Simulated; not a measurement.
All numbers below come from DFT PBE, scalar-relativistic, plane waves, PAW. Settings: cutoff 420 eV, Γ-centred meshes spaced at most about 0.3 Å⁻¹ (2π included), Gaussian smearing. No spin polarisation.

All energies are static (0 K, no zero-point motion).

Problem. Which of these relaxed structures of MgI2 is the lowest in energy?
A.

```
Mg I
1.0
     5.69724    0.00000    0.00000
     0.00000    5.69724    0.00000
     0.00000    0.00000    6.66701
Mg I
2 4
Direct
  0.00000 0.50000 0.82286
  0.50000 0.00000 0.17714
  0.00000 0.00000 0.00000
  0.50000 0.50000 0.00000
  0.00000 0.50000 0.42950
  0.50000 0.00000 0.57050
```

B.

```
Mg I
1.0
     4.39832    0.00000    0.00000
     0.00000    4.39832    0.00000
     0.00000    0.00000    7.35030
Mg I
1 2
Direct
  0.00000 0.00000 0.50000
  0.00000 0.50000 0.27106
  0.50000 0.00000 0.72894
```

C.

```
Mg I
1.0
     2.10419    1.21486    7.87065
    -2.10419    1.21486    7.87065
     0.00000   -2.42971    7.87065
Mg I
1 2
Direct
  0.00000 0.00000 0.00000
  0.73748 0.73748 0.73748
  0.26252 0.26252 0.26252
```

Solution. C. The next of these, B, lies 40 meV/atom higher. Forms: C cadmium chloride type, R-3m; B P-4m2; A P4/nmm. Counting I atoms around Mg (those within 1.25 times the shortest such distance or 1.15 times the sum of covalent radii; a plus sign parts nearer from farther groups): C has Mg 6; B has Mg 4; A has Mg 1+4. Origin: A and C, invented; B, invented, then shaken at random and relaxed again. Shaken at random and relaxed again, B came back. The lowest form computed isn't among them: it has the cadmium iodide type, space group P-3m1 (No. 164), 40.2 Å³/atom, is reached from a measured cell (COD) and lies under 1 meV/atom below the best shown.

Weakly bound directions are ill-defined at this level, which has no dispersion term (R-3m, P-4m2, P4/nmm), and this can change margins and order among such cells. Spin–orbit coupling, which can matter for I, is left out. Cells without such a test can be saddle points. Some types were kept out of the candidates beforehand, so the set may lack a known form.
